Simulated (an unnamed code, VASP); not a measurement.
## One calculation of Al2O3, two programs

```xyz
5
Lattice="1.6209 0.9358 5.7667 -1.6209 0.9358 5.7667 0.0000 -1.8717 5.7667" Properties=species:S:1:pos:R:3 pbc="T T T"
Al    0.0000    0.0000   13.9623
Al    0.0000    0.0000    5.3066
O     0.0000    0.0000   16.8128
O     0.0000    0.0000    7.2293
O     0.0000    0.0000    3.3475
```

Change from the starting cell: strain +0.080 along x and y, +0.000 along z, atoms carried along.

Alike in both runs: task single point; functional LDA; k mesh 9 × 9 × 9; occupations gaussian, width 0.05 eV; no spin polarisation.

```csv
,VASP,unnamed code
version,VASP 6.6.1,unnamed code
potentials or method,"VASP PAW LDA potentials, release 64 (Al, O)","scalar-relativistic, plane waves, PAW"
plane-wave cutoff (eV),520,420
valence electrons in the cell,24,24
```

VASP gave:

| Quantity | Value |
| --- | --- |
| gap on the k mesh at the Fermi level (eV) | 2.68 |
| least direct gap on the mesh (eV) | 2.68 |
| pressure (GPa) | -29.0 |
| largest component of the traceless stress (GPa) | 13.31 |
| rms of the force components (eV/Å) | 0.163 |

Q: Which values does the unnamed code return?

A: gap on the k mesh at the Fermi level (eV): 2.68; least direct gap on the mesh (eV): 2.68; pressure (GPa): -29.3; largest component of the traceless stress (GPa): 13.32; rms of the force components (eV/Å): 0.161.

Atom by atom the forces differ by 0.004 eV/Å (rms over components).

Caveats: so large a pressure means that the cell lies far from this level's equilibrium, or that cutoff or potentials fall short (VASP); an odd mesh through Γ misses points on the zone boundary, where band edges often lie.
